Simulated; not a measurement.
33S NMR of the central transition in NaH3SO5

Cell: a computed structure from the Materials Project (it need not be an observed phase), taken as it stands.

Space group Cc (No. 9); a = 7.9224, b = 7.9483, c = 8.0282 Å, β = 117.37°.

| site | Wyckoff | site symmetry | x | y | z |
| --- | --- | --- | --- | --- | --- |
| Na | 4a | 1 | 0.5171 | 0.9634 | 0.4932 |
| H3 | 4a | 1 | 0.6770 | 0.1974 | 0.7763 |
| H5 | 4a | 1 | 0.4639 | 0.2532 | 0.6809 |
| H7 | 4a | 1 | 0.1313 | 0.9597 | 0.0008 |
| S | 4a | 1 | 0.4998 | 0.6168 | 0.7493 |
| O11 | 4a | 1 | 0.8606 | 0.9831 | 0.6581 |
| O13 | 4a | 1 | 0.5886 | 0.6776 | 0.6339 |
| O15 | 4a | 1 | 0.1761 | 0.0330 | 0.9252 |
| O17 | 4a | 1 | 0.4287 | 0.7543 | 0.8208 |
| O19 | 4a | 1 | 0.5464 | 0.1549 | 0.7345 |

One atom of each set is listed; the run and its k-mesh use a cell of 20 atoms with edges of 5.61, 5.61, 8.03 Å.

The numbers come from a DFT calculation (r2SCAN, plane waves and PAW, scalar-relativistic, 500 eV cutoff, Γ-centred 5×5×4 k-points, Fermi–Dirac smearing 0.02 eV).

33S has I = 3/2 and Q = -69.40 mb (Pyykkö 2018); at 11.7 T its Larmor frequency is ν₀ = 38.3 MHz. Only the quadrupole interaction is simulated: positions count from each site's isotropic chemical shift, and shift anisotropy, dipolar and J coupling are left out.

Simulated pattern of one S site (static powder, Gaussian broadening 7 kHz):

offset (kHz), height and a bar:
```
   -232.6          0 
   -216.7         18 ######
   -200.8         55 #################
   -184.9         61 ##################
   -169.0         72 ######################
   -153.1        100 ##############################
   -137.2         81 ########################
   -121.3         64 ###################
   -105.4         57 #################
    -89.5         53 ################
    -73.6         50 ###############
    -57.7         49 ###############
    -41.8         47 ##############
    -25.9         47 ##############
    -10.0         47 ##############
      5.9         39 ############
     21.8         39 ############
     37.7         42 #############
     53.6         48 ##############
     69.5         59 ##################
     85.4         94 ############################
    101.3         71 #####################
    117.2         19 ######
    133.1          0
```

(1) Which |C_Q| and η does the pattern imply?

Results:

(1) The pattern spans 329 kHz before broadening and its centre of gravity is at -55.1 kHz, which fixes P_Q; the places of the horns and steps fix η. That gives P_Q = 9.19 MHz, |C_Q| = 9.14 MHz and η = 0.18. The sign of C_Q can't be read from the pattern.

The largest force is 0.7 eV/Å, so the atoms aren't at the calculated equilibrium and relaxing them would move these values.

Timing: the run behind this (20 atoms in its input) took 2.5 min (wall time) on one thread of Arm Neoverse V1. The command was `dft run input.yaml --threads 1 --pin off --max-ram 2560MiB --backend cpu --events-out ev --progress --plain --runs-dir out`. The host was shared, so the time is rough. The program was a development build.
